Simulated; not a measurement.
Here is a calculation.

input.yaml

```yaml
crystal:
  lattice:
    - [3.091546, 0.0, 0.0]
    - [0.0, 3.091546, 0.0]
    - [0.0, 0.0, 3.091546]
  atoms:
    - { symbol: Pt, position: [0.5, 0.5, 0.5] }
    - { symbol: Al, position: [0.0, 0.0, 0.0] }
kpoints:
  mp_grid: { grid: [9, 9, 9] }
  band_path:
    path:
      - [0.0, 0.0, 0.0]
      - [0.0, 0.5, 0.0]
      - [0.5, 0.5, 0.0]
      - [0.0, 0.0, 0.0]
      - [0.5, 0.5, 0.5]
      - [0.0, 0.5, 0.0]
    npoints: 8
scf:
  occupations: { method: fermi_dirac, width: 0.05 }
hamiltonian:
  xc: pbe
  pseudopotentials: { kind: all_electron, lapw: { basis_error: 0.001 } }
output:
  forces: true
  stress: true
  eigenvalues: true
```

Potentials or basis: all-electron LAPW, scalar-relativistic.

Launch:

```sh
$ dft run input.yaml --threads 1 --pin off --max-ram 3072MiB --backend cpu --events-out ev --progress --plain --runs-dir out
```

(1) Estimate the band gap along the path.

(2) What does it give for the pressure?

Results:

(1) none (metal or under the smearing width).

(2) -0.2 GPa.

Caveat: spin-orbit coupling is left out, which moves the levels of the heavy elements.

Time and hardware: the PBE band structure behind this (2 atoms in its input) took 13 s of wall time on one thread of Arm Neoverse V1, with a peak memory of 0.3 GiB. The host was shared, so the time is rough. The program was a development build.
